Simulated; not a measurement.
The system is VClO.

```
V Cl O
1.0
     3.30000    0.00000    0.00000
     0.00000    3.78000    0.00000
     0.00000    0.00000    7.91000
V Cl O
2 2 2
Direct
  0.50000 0.00000 0.88520
  0.00000 0.50000 0.11480
  0.00000 0.00000 0.67210
  0.50000 0.50000 0.32790
  0.00000 0.00000 0.04580
  0.50000 0.50000 0.95420
```

Program: an electronic-structure code. Alike in all runs: task band structure; potentials or basis built-in PAW; spin collinear, ferromagnetic start; cell as given; k mesh 8 × 7 × 4; cutoff (eV) 420; smearing fermi-dirac 0.05 eV.

Question: Order these runs on this cell by their pressure, lowest first.
A. level PBEsol+U; U V d U = 3 eV; hubbard projectors ortho-atomic (the default); double counting fll (the default)
B. level PBEsol+U; U V d U = 8 eV; hubbard projectors ortho-atomic (the default); double counting fll (the default)
C. level PBEsol
D. level PBEsol+U; U V d U = 1 eV; hubbard projectors ortho-atomic (the default); double counting fll (the default)
E. level PBEsol+U; U V d U = 5 eV; hubbard projectors ortho-atomic (the default); double counting fll (the default)

Answer: C (-2.8 GPa), D (-1.3 GPa), A (1.1 GPa), E (3.0 GPa), B (5.9 GPa).

Caveats: the PAW data sets come from PBE, with cores solved anew for the run's functional, which leaves a small shift of forces and pressure; the magnetic or orbital state may not be the lowest (some runs).

Wall time of the runs with 6 atoms in the input: PBEsol band structure, 88 s; PBEsol+U band structure (4 runs), 4.7 to 7.8 min each. They ran on 2 threads of Arm Neoverse N1. Launch command: `dft run input.yaml --threads 2 --pin off --max-ram 5632MiB --backend cpu --events-out ev --progress --plain --runs-dir out`. This isn't a like-for-like benchmark. The hosts were shared, and the program was a development build.
